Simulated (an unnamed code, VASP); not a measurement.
# SbPt in VASP and in the unnamed code

The input INCAR:

```
SYSTEM = SbPt
  ALGO = Normal
  EDIFF = 1E-6
  ENCUT = 520
  GGA = PS
  ISIF = 2
  ISMEAR = -1
  LASPH = .TRUE.
  LCHARG = .TRUE.
  LELF = .TRUE.
  LREAL = .FALSE.
  LVHAR = .TRUE.
  LWAVE = .FALSE.
  NBANDS = 23
  NELM = 80
  PREC = Accurate
  SIGMA = 0.05
```

KPOINTS

```
k-points
0
G
  8 8 5
  0 0 0
```

File POSCAR:

```
SbPt
1.0
    4.0923481601      0.0000000000      0.0000000000
   -2.0461740801      3.5440774678      0.0000000000
    0.0000000000      0.0000000000      5.4332874844
Pt Sb
2 2
Direct
    0.0000000000      0.0000000000      0.5000000000
    0.0000000000      0.0000000000      0.0000000000
    0.6666666667      0.3333333333      0.7500000000
    0.3333333333      0.6666666667      0.2500000000
```

input.yaml

```yaml
crystal:
  lattice:
    - [4.0923481601, 0.0, 0.0]
    - [-2.0461740801, 3.5440774678, 0.0]
    - [0.0, 0.0, 5.4332874844]
  atoms:
    - { symbol: Pt, position: [0.0, 0.0, 0.5] }
    - { symbol: Pt, position: [0.0, 0.0, 0.0] }
    - { symbol: Sb, position: [0.6666666667, 0.3333333333, 0.75] }
    - { symbol: Sb, position: [0.3333333333, 0.6666666667, 0.25] }
hamiltonian:
  xc: pbesol
  pseudopotentials: { kind: paw }
kpoints:
  mp_grid: { grid: [8, 8, 5] }
scf:
  occupations: { method: fermi_dirac, width: 0.05 }
output:
  forces: true
  stress: true
  eigenvalues: true
```

Alike in both runs: task single point; functional PBEsol; k mesh 8 × 8 × 5; occupations fermi-dirac, width 0.05 eV; no spin polarisation.

|  | VASP | unnamed code |
| --- | --- | --- |
| version | VASP 6.6.1 | unnamed code |
| potentials or method | VASP PAW PBE potentials, release 64 (Pt, Sb) | unnamed-code PAW |
| plane-wave cutoff (eV) | 520 | 420 |
| valence electrons in the cell | 30 | 66 |

```tsv
	VASP	unnamed code	unnamed code less VASP
gap on the k mesh at the Fermi level (eV)	none	none	-
pressure (GPa)	6.7	6.9	+0.22
largest component of the traceless stress (GPa)	0.19	0.17	-0.018
```

A gap of «none» marks a metal or a gap that the smearing closes. The two sets of potentials don't hold the same shells in valence.

Caveats: the PAW data sets were made with another functional, which shifts forces and pressure a little (VASP); the PAW data sets come from PBE, with cores solved anew for the run's functional, which leaves a small shift of forces and pressure (unnamed code). The runs have no spin-orbit coupling, so splittings on Pt, Sb are missing.

How long it took:

|  | VASP | unnamed code |
| --- | --- | --- |
| wall time | not given | 2.6 s |
| run on | 1 core | 2 threads |
| processor | Intel Xeon Platinum 8375C (Ice Lake) | Arm Neoverse V1 |
| launch command | `mpirun -np 1 vasp_std > vasp.out` | `dft run input.yaml --threads 2 --pin off --max-ram 5632MiB --backend cpu --events-out ev --progress --plain --runs-dir out` |

Each run was timed once on a shared host, so it is rough. A time includes anything else that the run computed. The unnamed code was a development build.
